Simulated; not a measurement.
# Kick test of a cell of Ti6O

The structure comes from a generated guess, relaxed at this level; another structure or a mixture of phases may lie lower.

The calculation used DFT PBE, scalar-relativistic, plane waves, PAW. Settings: cutoff 420 eV, Γ-centred mesh 10×10×10 on the computed 7-atom cell, Gaussian smearing of 0.10 eV; no spin polarisation.

The cell below (7 atoms, space group Im-3m (No. 229)) is relaxed within its symmetry.

```
Ti O
1.0
    -3.02428    3.02428    3.02428
     3.02428   -3.02428    3.02428
     3.02428    3.02428   -3.02428
Ti O
6 1
Direct
  0.00000 0.33423 0.33423
  0.00000 0.66577 0.66577
  0.33423 0.00000 0.33423
  0.66577 0.00000 0.66577
  0.33423 0.33423 0.00000
  0.66577 0.66577 0.00000
  0.00000 0.00000 0.00000
```

For the test it was strained at random (σ = 1.5 % a component), the atoms were moved at random (σ = 0.05 Å), and all was relaxed again on a coarse 6×6×6 mesh (in the run’s order of axes) with 0.20 eV smearing, with no symmetry imposed.

Q: Is the structure stable against such a distortion?

A: It returns, within 1 meV/atom of the unmoved cell on that mesh and with the same symmetry when read at 0.1 Å. So it is stable against the distortions that fit this cell and that this random move excites. Modes that don't fit the cell aren't tested. Another cell of Ti6O relaxed alike, in P-31m (a cell as deposited in COD), lies 0.72 eV/atom lower, so this cell isn't the stable form at this level.

Wall-clock times with 7 atoms in the input, where recorded: PBE single point, 1.8 s; PBE cell relaxation (3 runs), 17 s to 1.8 min each. They ran on one thread of AMD EPYC 9R45 (Zen 5). Launch command: `dft run input.yaml --threads 1 --pin off --max-ram 2560MiB --backend cpu --events-out ev --progress --plain --runs-dir out`. This isn't a like-for-like benchmark. The hosts were shared, and the program was a development build.
